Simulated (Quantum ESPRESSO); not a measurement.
# HfN (Fm-3m) in Quantum ESPRESSO: a series of runs, part 2 of 3

Quantum ESPRESSO 7.5. Earlier steps stand in the parts before.

**3. Phonons, AM05**

The input, pw.in:

```
&CONTROL
  calculation = 'scf'
  prefix = 'pwscf'
  outdir = './tmp'
  pseudo_dir = './pseudo'
  tprnfor = .true.
  tstress = .true.
  disk_io = 'low'
/
&SYSTEM
  ibrav = 0
  nat = 2
  ntyp = 2
  ecutwfc = 45
  ecutrho = 360
  nbnd = 15
  input_dft = 'XC-000I-000I-120L-135L-000I-000I'
  occupations = 'smearing'
  smearing = 'mv'
  degauss = 0.01469973
/
&ELECTRONS
  conv_thr = 4d-10
  electron_maxstep = 120
  mixing_beta = 0.5
/
ATOMIC_SPECIES
Hf   178.4900 hf_pbe_v1.uspp.F.UPF
N     14.0070 n_pbe_v1.2.uspp.F.UPF
CELL_PARAMETERS angstrom
   0.0000000000    2.2560000000    2.2560000000
   2.2560000000    0.0000000000    2.2560000000
   2.2560000000    2.2560000000    0.0000000000
ATOMIC_POSITIONS crystal
Hf     0.0000000000    0.0000000000    0.0000000000
N      0.5000000000    0.5000000000    0.5000000000
K_POINTS automatic
8 8 8 0 0 0
```

The input, relax.in:

```
&CONTROL
  calculation = 'vc-relax'
  prefix = 'pwscf'
  outdir = './tmp'
  pseudo_dir = './pseudo'
  tprnfor = .true.
  tstress = .true.
  disk_io = 'low'
  nstep = 40
  forc_conv_thr = 0.0001
  etot_conv_thr = 1d-06
/
&SYSTEM
  ibrav = 0
  nat = 2
  ntyp = 2
  ecutwfc = 45
  ecutrho = 360
  nbnd = 15
  input_dft = 'XC-000I-000I-120L-135L-000I-000I'
  occupations = 'smearing'
  smearing = 'mv'
  degauss = 0.01469973
/
&ELECTRONS
  conv_thr = 4d-10
  electron_maxstep = 120
  mixing_beta = 0.5
/
&IONS
  ion_dynamics = 'bfgs'
/
&CELL
  cell_dynamics = 'bfgs'
  press = 0
  press_conv_thr = 0.2
/
ATOMIC_SPECIES
Hf   178.4900 hf_pbe_v1.uspp.F.UPF
N     14.0070 n_pbe_v1.2.uspp.F.UPF
CELL_PARAMETERS angstrom
   0.0000000000    2.2560000000    2.2560000000
   2.2560000000    0.0000000000    2.2560000000
   2.2560000000    2.2560000000    0.0000000000
ATOMIC_POSITIONS crystal
Hf     0.0000000000    0.0000000000    0.0000000000
N      0.5000000000    0.5000000000    0.5000000000
K_POINTS automatic
8 8 8 0 0 0
```

The input, scf2.in:

```
&CONTROL
  calculation = 'scf'
  prefix = 'pwscf'
  outdir = './tmp'
  pseudo_dir = './pseudo'
  tprnfor = .true.
  tstress = .true.
  disk_io = 'low'
/
&SYSTEM
  ibrav = 0
  nat = 2
  ntyp = 2
  ecutwfc = 45
  ecutrho = 360
  nbnd = 15
  input_dft = 'XC-000I-000I-120L-135L-000I-000I'
  occupations = 'smearing'
  smearing = 'mv'
  degauss = 0.01469973
/
&ELECTRONS
  conv_thr = 1d-13
  electron_maxstep = 120
  mixing_beta = 0.5
  startingpot = 'file'
  startingwfc = 'file'
/
ATOMIC_SPECIES
Hf   178.4900 hf_pbe_v1.uspp.F.UPF
N     14.0070 n_pbe_v1.2.uspp.F.UPF
CELL_PARAMETERS angstrom
   0.0000000000    2.2480137518    2.2480137518
   2.2480137518    0.0000000000    2.2480137518
   2.2480137518    2.2480137518    0.0000000000
ATOMIC_POSITIONS crystal
Hf     0.0000000000    0.0000000000    0.0000000000
N      0.5000000000    0.5000000000    0.5000000000
K_POINTS automatic
8 8 8 0 0 0
```

The input, ph.in:

```
phonons of HfN
&INPUTPH
  prefix = 'pwscf'
  outdir = './tmp'
  tr2_ph = 1d-18
  fildyn = 'dyn'
  niter_ph = 90
  alpha_mix(1) = 0.4
/
0.0000000000 0.0000000000 0.0000000000
```

The input, dynmat.in:

```
&INPUT
  fildyn = 'dyn'
  asr = 'crystal'
  filout = 'dynmat.disp'
  fileig = 'dynmat.eig'
/
```

Potentials or basis: GBRV 1.5 PBE.

Started as:

```bash
$ OMP_NUM_THREADS=1 pw.x -in pw.in > pw.out
$ OMP_NUM_THREADS=1 pw.x -in relax.in > relax.out
$ OMP_NUM_THREADS=1 pw.x -in scf2.in > scf2.out
$ OMP_NUM_THREADS=1 ph.x -in ph.in > ph.out
$ OMP_NUM_THREADS=1 dynmat.x -in dynmat.in > dynmat.out
```

pw.out:

```text
This program is part of the open-source Quantum ESPRESSO suite
     for quantum simulation of materials; please cite
         "P. Giannozzi et al., J. Phys.:Condens. Matter 21 395502 (2009);
         "P. Giannozzi et al., J. Phys.:Condens. Matter 29 465901 (2017);
         "P. Giannozzi et al., J. Chem. Phys. 152 154105 (2020);
     in publications or presentations arising from this work. More details at

     IMPORTANT: XC functional enforced from input :
     Exchange-correlation= XC-000I-000I-120L-135L-000I-000I
                           (   0   0 120 135   0   0   0)
     Any further DFT definition will be discarded
     Please, verify this is what you really want

     Message from routine setup:
     using ibrav=0 with symmetry is DISCOURAGED, use correct ibrav instead

     G-vector sticks info
     --------------------
     sticks:   dense  smooth     PW     G-vecs:    dense   smooth      PW
     Sum         913     451    151                17933     6303    1211

     Using Slab Decomposition

     bravais-lattice index     =            0
     lattice parameter (alat)  =       6.0291  a.u.
     unit-cell volume          =     154.9687 (a.u.)^3
     number of atoms/cell      =            2
     number of atomic types    =            2
     number of electrons       =        17.00
     number of Kohn-Sham states=           15
     kinetic-energy cutoff     =      45.0000  Ry
     charge density cutoff     =     360.0000  Ry
     scf convergence threshold =      4.0E-10
     mixing beta               =       0.5000
     number of iterations used =            8  plain     mixing
     Exchange-correlation= XC-000I-000I-120L-135L-000I-000I
                           (   0   0 120 135   0   0   0)

     celldm(1)=   6.029107  celldm(2)=   0.000000  celldm(3)=   0.000000
     celldm(4)=   0.000000  celldm(5)=   0.000000  celldm(6)=   0.000000

[... 8 lines left out ...]
               b(3) = (  0.707107  0.707107 -0.707107 )

     PseudoPot. # 1 for Hf read from file:
     hf_pbe_v1.uspp.F.UPF
     Pseudo is Ultrasoft + core correction, Zval = 12.0
     Generated by new atomic code, or converted to UPF format
     Using radial grid of  921 points,  8 beta functions with:
                l(1) =   0
                l(2) =   0
[... 36 lines left out ...]
        k(    2) = (   0.0883883   0.0883883  -0.0883883), wk =   0.0312500
        k(    3) = (   0.1767767   0.1767767  -0.1767767), wk =   0.0312500
        k(    4) = (   0.2651650   0.2651650  -0.2651650), wk =   0.0312500
        k(    5) = (  -0.3535534  -0.3535534   0.3535534), wk =   0.0156250
        k(    6) = (   0.1767767   0.0000000   0.0000000), wk =   0.0234375
[... 21 lines left out ...]
        k(   28) = (  -0.7071068   0.1767767  -0.0000000), wk =   0.0468750
        k(   29) = (  -0.7071068   0.3535534   0.0000000), wk =   0.0234375

     Dense  grid:    17933 G-vectors     FFT dimensions: (  40,  40,  40)

     Smooth grid:     6303 G-vectors     FFT dimensions: (  25,  25,  25)

     WARNING: libxc functional with ID  120 depends
      on external parameters: check the user_guide of
      QE if you need to modify them or to check their
      default values.

     WARNING: libxc functional with ID  135 depends
      on external parameters: check the user_guide of
      QE if you need to modify them or to check their
      default values.

     Initial potential from superposition of free atoms

     starting charge      15.0000, renormalised to      17.0000

     negative rho (up, down):  1.224E-01 0.000E+00
     Starting wfcs are   17 randomized atomic wfcs

     Self-consistent Calculation

     iteration #  1     ecut=    45.00 Ry     beta= 0.50
     Davidson diagonalization with overlap
     ethr =  1.00E-02,  avg # of iterations =  2.8

     negative rho (up, down):  1.126E-01 0.000E+00
[... 76 lines left out ...]
     iteration # 10     ecut=    45.00 Ry     beta= 0.50
     Davidson diagonalization with overlap
     ethr =  7.86E-12,  avg # of iterations =  2.1

     negative rho (up, down):  1.143E-01 0.000E+00

     End of self-consistent calculation

          k = 0.0000 0.0000 0.0000 (   749 PWs)   bands (ev):

   -43.7622 -12.2143 -12.2143 -12.2143   1.3290  15.8432  15.8432  15.8432
    18.4367  18.4367  18.4367  20.6255  20.7621  20.7621  28.1788
[... 93 lines left out ...]
   -43.6798 -12.8940 -12.7618 -12.4527   3.0158  12.4489  13.2833  13.8649
    17.9378  22.7271  23.3162  24.9000  25.5270  27.7975  29.8498

          k =-0.7071 0.0000 0.0000 (   790 PWs)   bands (ev):

   -43.6781 -13.0324 -12.5324 -12.5324   2.4290  13.4043  14.9238  15.1621
    15.1621  22.9277  24.4163  24.4163  24.4742  26.8323  27.8460

          k = 0.3536 0.1768 0.0000 (   800 PWs)   bands (ev):
[... 26 lines left out ...]
   -43.6841 -12.8927 -12.7280 -12.4315   3.3056  11.6961  13.2419  13.3298
    20.1514  20.5021  23.4200  24.1272  26.5391  29.4533  29.8590

          k =-0.7071 0.1768-0.0000 (   778 PWs)   bands (ev):

   -43.6780 -12.9614 -12.6079 -12.5521   2.7311  13.3341  13.7759  13.7985
    17.1533  22.8378  23.7899  24.4247  25.2348  27.3203  29.0621

          k =-0.7071 0.3536 0.0000 (   772 PWs)   bands (ev):

   -43.6780 -12.7870 -12.7870 -12.5716   3.0683  12.6413  13.3320  13.3320
    19.9449  19.9449  24.4209  24.4331  25.0024  29.3559  31.3129

     the Fermi energy is    18.8045 ev

!    total energy              =    -178.42928654 Ry
     estimated scf accuracy    <          4.7E-12 Ry
     smearing contrib. (-TS)   =      -0.00026948 Ry
     internal energy E=F+TS    =    -178.42901706 Ry

     The total energy is F=E-TS. E is the sum of the following terms:
     one-electron contribution =      -4.96333593 Ry
     hartree contribution      =      13.14107640 Ry
     xc contribution           =     -80.39488215 Ry
     ewald contribution        =    -106.21187538 Ry

     convergence has been achieved in  10 iterations

     negative rho (up, down):  1.143E-01 0.000E+00

     Forces acting on atoms (cartesian axes, Ry/au):

     atom    1 type  1   force =     0.00000000    0.00000000    0.00000000
     atom    2 type  2   force =     0.00000000   -0.00000000    0.00000000

     Total force =     0.000000     Total SCF correction =     0.000000

     Computing stress (Cartesian axis) and pressure

     negative rho (up, down):  1.143E-01 0.000E+00
          total   stress  (Ry/bohr**3)                   (kbar)     P=      -30.08
  -0.00020447   0.00000000   0.00000000          -30.08        0.00        0.00
   0.00000000  -0.00020447   0.00000000            0.00      -30.08        0.00
   0.00000000   0.00000000  -0.00020447            0.00        0.00      -30.08

=------------------------------------------------------------------------------=
   JOB DONE.
=------------------------------------------------------------------------------=
```

Wall time 70 s (1 thread of Intel Xeon 6975P-C (Granite Rapids), shared host); peak memory 0.17 GiB.

What came out:

```yaml
Free_energy: -2427.6559 eV
Relaxed_volume: 11.36 Å³/atom
Relaxed_cell: a = 3.179 Å, b = 3.179 Å, c = 3.179 Å, α = 60.00°, β = 60.00°, γ = 60.00°
Space_group_after_relaxing_to_0.05_Å: Fm-3m (No. 225)
Pressure_after_relaxing: 0.0 GPa
Band_gap_on_the_k_mesh: none (metal or under the smearing width)
Highest_phonon_frequency_at_Γ: 511 cm⁻¹
```

The path:
```tsv
step	energy change (eV)	largest force (eV/Å)	pressure (GPa)	volume (Å³)
1	0.0000	0.0000	-3.01	22.96
2	-0.0018	0.0000	1.40	22.61
3	-0.0023	0.0000	-0.02	22.72
4	-0.0023	0.0000	0.01	22.72
```

Final structure:
```
CELL_PARAMETERS angstrom
0.00000 2.24801 2.24801
2.24801 0.00000 2.24801
2.24801 2.24801 0.00000
ATOMIC_POSITIONS crystal
Hf 0.00000 0.00000 0.00000
N 0.50000 0.50000 0.50000
```

Phonon frequencies in cm⁻¹ (negative: imaginary):
```tsv
q point	frequencies
(0.000, 0.000, 0.000)	-11 -11 -11 511 511 511
```

Optical modes at Γ, degenerate ones joined:
```
cm⁻¹  components  symmetry  active in
 511           3       T1u         IR
```

Caveat: the mesh is thin for the phonons of a metal; the potentials were made for another functional, which shifts forces and pressure. The run has no spin-orbit coupling, so splittings on Hf are missing.

**4. Phonons, revPBE**

Edit pw.in of step 3 so:

```diff
@@ -16,3 +16,3 @@
   nbnd = 15
-  input_dft = 'XC-000I-000I-120L-135L-000I-000I'
+  input_dft = 'revpbe'
   occupations = 'smearing'
```

Edit relax.in of step 3 so:

```diff
@@ -19,3 +19,3 @@
   nbnd = 15
-  input_dft = 'XC-000I-000I-120L-135L-000I-000I'
+  input_dft = 'revpbe'
   occupations = 'smearing'
```

Edit scf2.in of step 3 so:

```diff
@@ -16,3 +16,3 @@
   nbnd = 15
-  input_dft = 'XC-000I-000I-120L-135L-000I-000I'
+  input_dft = 'revpbe'
   occupations = 'smearing'
@@ -32,5 +32,5 @@
 CELL_PARAMETERS angstrom
-   0.0000000000    2.2480137518    2.2480137518
-   2.2480137518    0.0000000000    2.2480137518
-   2.2480137518    2.2480137518    0.0000000000
+   0.0000000000    2.2796599913    2.2796599913
+   2.2796599913    0.0000000000    2.2796599913
+   2.2796599913    2.2796599913    0.0000000000
 ATOMIC_POSITIONS crystal
```

ph.in is that of step 3.

dynmat.in is that of step 3.

Potentials or basis: GBRV 1.5 PBE.

Started as:

```bash
$ OMP_NUM_THREADS=1 pw.x -in pw.in > pw.out
$ OMP_NUM_THREADS=1 pw.x -in relax.in > relax.out
$ OMP_NUM_THREADS=1 pw.x -in scf2.in > scf2.out
$ OMP_NUM_THREADS=1 ph.x -in ph.in > ph.out
$ OMP_NUM_THREADS=1 dynmat.x -in dynmat.in > dynmat.out
```

pw.out:

```text
This program is part of the open-source Quantum ESPRESSO suite
     for quantum simulation of materials; please cite
         "P. Giannozzi et al., J. Phys.:Condens. Matter 21 395502 (2009);
         "P. Giannozzi et al., J. Phys.:Condens. Matter 29 465901 (2017);
         "P. Giannozzi et al., J. Chem. Phys. 152 154105 (2020);
     in publications or presentations arising from this work. More details at

     IMPORTANT: XC functional enforced from input :
     Exchange-correlation= REVPBE
                           (   1   4   4   4   0   0   0)
     Any further DFT definition will be discarded
     Please, verify this is what you really want

     Message from routine setup:
     using ibrav=0 with symmetry is DISCOURAGED, use correct ibrav instead

     G-vector sticks info
     --------------------
     sticks:   dense  smooth     PW     G-vecs:    dense   smooth      PW
     Sum         913     451    151                17933     6303    1211

     Using Slab Decomposition

     bravais-lattice index     =            0
     lattice parameter (alat)  =       6.0291  a.u.
[... 340 lines left out ...]
          k =-0.7071 0.3536 0.0000 (   772 PWs)   bands (ev):

   -43.6220 -12.6482 -12.6482 -12.4372   3.2193  12.8548  13.5412  13.5412
    20.1849  20.1849  24.6577  24.6589  25.2871  29.5920  31.5716

     the Fermi energy is    19.0681 ev

!    total energy              =    -179.41996554 Ry
     estimated scf accuracy    <          3.1E-11 Ry
     smearing contrib. (-TS)   =      -0.00020362 Ry
     internal energy E=F+TS    =    -179.41976193 Ry

     The total energy is F=E-TS. E is the sum of the following terms:
     one-electron contribution =      -5.03250399 Ry
     hartree contribution      =      13.25995802 Ry
     xc contribution           =     -81.43534058 Ry
     ewald contribution        =    -106.21187538 Ry

     convergence has been achieved in  10 iterations

     negative rho (up, down):  1.139E-01 0.000E+00

     Forces acting on atoms (cartesian axes, Ry/au):

     atom    1 type  1   force =     0.00000000   -0.00000000   -0.00000000
     atom    2 type  2   force =     0.00000000   -0.00000000    0.00000000

     Total force =     0.000000     Total SCF correction =     0.000000

     Computing stress (Cartesian axis) and pressure

     negative rho (up, down):  1.139E-01 0.000E+00
          total   stress  (Ry/bohr**3)                   (kbar)     P=       87.29
   0.00059339   0.00000000   0.00000000           87.29        0.00        0.00
   0.00000000   0.00059339   0.00000000            0.00       87.29        0.00
   0.00000000   0.00000000   0.00059339            0.00        0.00       87.29

=------------------------------------------------------------------------------=
   JOB DONE.
=------------------------------------------------------------------------------=
```

relax.out:

```text
This program is part of the open-source Quantum ESPRESSO suite
     for quantum simulation of materials; please cite
         "P. Giannozzi et al., J. Phys.:Condens. Matter 21 395502 (2009);
         "P. Giannozzi et al., J. Phys.:Condens. Matter 29 465901 (2017);
         "P. Giannozzi et al., J. Chem. Phys. 152 154105 (2020);
[... 1637 lines left out ...]
   0.00000000   0.00000279   0.00000000            0.00        0.41        0.00
   0.00000000   0.00000000   0.00000279            0.00        0.00        0.41

=------------------------------------------------------------------------------=
   JOB DONE.
=------------------------------------------------------------------------------=
```

scf2.out:

```text
This program is part of the open-source Quantum ESPRESSO suite
     for quantum simulation of materials; please cite
         "P. Giannozzi et al., J. Phys.:Condens. Matter 21 395502 (2009);
         "P. Giannozzi et al., J. Phys.:Condens. Matter 29 465901 (2017);
         "P. Giannozzi et al., J. Chem. Phys. 152 154105 (2020);
[... 335 lines left out ...]
  -0.00000000   0.00000279  -0.00000000           -0.00        0.41       -0.00
  -0.00000000  -0.00000000   0.00000279           -0.00       -0.00        0.41

=------------------------------------------------------------------------------=
   JOB DONE.
=------------------------------------------------------------------------------=
```

It took 74 s on 1 thread of Intel Xeon 6975P-C (Granite Rapids), shared host; peak memory 0.18 GiB.

What came out:

* Free energy: -2441.1533 eV
* Relaxed volume: 11.85 Å³/atom
* Relaxed cell: a = 3.224 Å, b = 3.224 Å, c = 3.224 Å, α = 60.00°, β = 60.00°, γ = 60.00°
* Space group after relaxing (to 0.05 Å): Fm-3m (No. 225)
* Pressure after relaxing: 0.0 GPa
* Band gap on the k mesh: none (metal or under the smearing width)
* Highest phonon frequency at Γ: 479 cm⁻¹

Step by step:
| step | energy change (eV) | largest force (eV/Å) | pressure (GPa) | volume (Å³) |
| --- | --- | --- | --- | --- |
| 1 | 0.0000 | 0.0000 | 8.73 | 22.96 |
| 2 | -0.0162 | 0.0000 | -3.27 | 24.00 |
| 3 | -0.0194 | 0.0000 | -0.17 | 23.71 |
| 4 | -0.0194 | 0.0000 | 0.00 | 23.69 |

Final structure:
```
Hf N
1.0
     0.00000    2.27966    2.27966
     2.27966    0.00000    2.27966
     2.27966    2.27966    0.00000
Hf N
1 1
Direct
  0.00000 0.00000 0.00000
  0.50000 0.50000 0.50000
```

Levels at points of the mesh, in eV from the Fermi level:
```csv
k point,band 7,band 8,band 9,band 10,band 11,band 12
"(0.00, 0.00, 0.00)",-3.04,-3.04,-0.32,-0.32,-0.32,1.54
"(0.00, 0.00, -0.50)",-6.08,-6.08,3.14,3.58,3.58,4.22
"(0.00, -0.50, -0.50)",-3.72,-3.72,-3.69,3.97,5.29,5.33
```

Phonon frequencies in cm⁻¹ (negative: imaginary):
```
              q point           frequencies
(0.000, 0.000, 0.000)  -1 -1 -1 479 479 479
```

Optical modes at Γ, degenerate ones joined:
```tsv
cm⁻¹	components	symmetry	active in
479	3	T1u	IR
```

Caveat: the mesh is thin for the phonons of a metal; the potentials were made for another functional, which shifts forces and pressure.

[end of part 2 of 3]
